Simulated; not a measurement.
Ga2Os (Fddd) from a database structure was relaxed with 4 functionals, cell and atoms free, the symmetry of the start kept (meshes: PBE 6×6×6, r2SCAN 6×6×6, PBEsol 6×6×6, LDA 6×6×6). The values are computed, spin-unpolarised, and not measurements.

The PBEsol result:
```cif
data_structure
_symmetry_space_group_name_H-M 'P 1'
_symmetry_Int_Tables_number 1
_cell_length_a 5.9783
_cell_length_b 4.9450
_cell_length_c 4.7325
_cell_angle_alpha 76.270
_cell_angle_beta 53.466
_cell_angle_gamma 50.264
_cell_volume 84.09
loop_
_atom_site_label
_atom_site_type_symbol
_atom_site_fract_x
_atom_site_fract_y
_atom_site_fract_z
_atom_site_occupancy
Ga1 Ga 0.41734 0.08266 0.41734 1
Ga2 Ga 0.08266 0.41734 0.08266 1
Ga3 Ga 0.83266 0.16734 0.83266 1
Ga4 Ga 0.16734 0.83266 0.16734 1
Os1 Os 0.75000 0.75000 0.75000 1
Os2 Os 0.50000 0.50000 0.50000 1
```

It is orthorhombic, Fddd (No. 70); a = 4.714 Å, b = 8.208 Å, c = 8.694 Å in the conventional setting, 14.02 Å³ an atom. Ga has 5 Os at 2.56–2.73 Å and 5 Ga at 2.57–2.75 Å; Os has 10 Ga at 2.56–2.73 Å.

**Question.** Order the functionals by the relaxed volume, smallest first.
A. r2SCAN
B. PBEsol
C. PBE
D. LDA

**Answer.** D (13.69 Å³/atom), B (14.02 Å³/atom), A (14.13 Å³/atom), C (14.56 Å³/atom).

**Question.** How does the cell change with LDA?

**Answer.** a = 4.675 Å, b = 8.150 Å, c = 8.625 Å; the volume differs by -2.3 % from PBEsol's. Ga has 5 Os at 2.54–2.71 Å and 5 Ga at 2.55–2.72 Å; Os has 10 Ga at 2.54–2.71 Å.

**Question.** How does the cell change with PBE?

**Answer.** a = 4.773 Å, b = 8.338 Å, c = 8.778 Å; the volume differs by +3.9 % from PBEsol's. Ga has 5 Os at 2.59–2.77 Å and 5 Ga at 2.60–2.80 Å; Os has 10 Ga at 2.59–2.77 Å.

**Question.** Held at the r2SCAN cell, what mean stress do LDA and PBE find, and does its sign point to their own minimum?

**Answer.** Yes. LDA -6.28 GPa, and its relaxed volume is -3.1 % from r2SCAN's; PBE +5.82 GPa, and its relaxed volume is +3.0 % from r2SCAN's. Compression counts positive, so a positive stress asks for a larger cell.

Wall times with 6 atoms in the input: LDA single point, 2.3 s; PBE band structure, 2.6 s; PBEsol relaxation, 5 s; PBE relaxation, 5.5 s; LDA relaxation, 7.5 s; r2SCAN relaxation, 15 s. They ran on 4 threads of AMD EPYC 9R45 (Zen 5). Launch command: `dft run input.yaml --threads 4 --pin off --max-ram 5529MiB --backend cpu --events-out ev --progress --plain --runs-dir out`. This isn't a like-for-like benchmark. The hosts were shared, so the times are rough. The program was a development build.
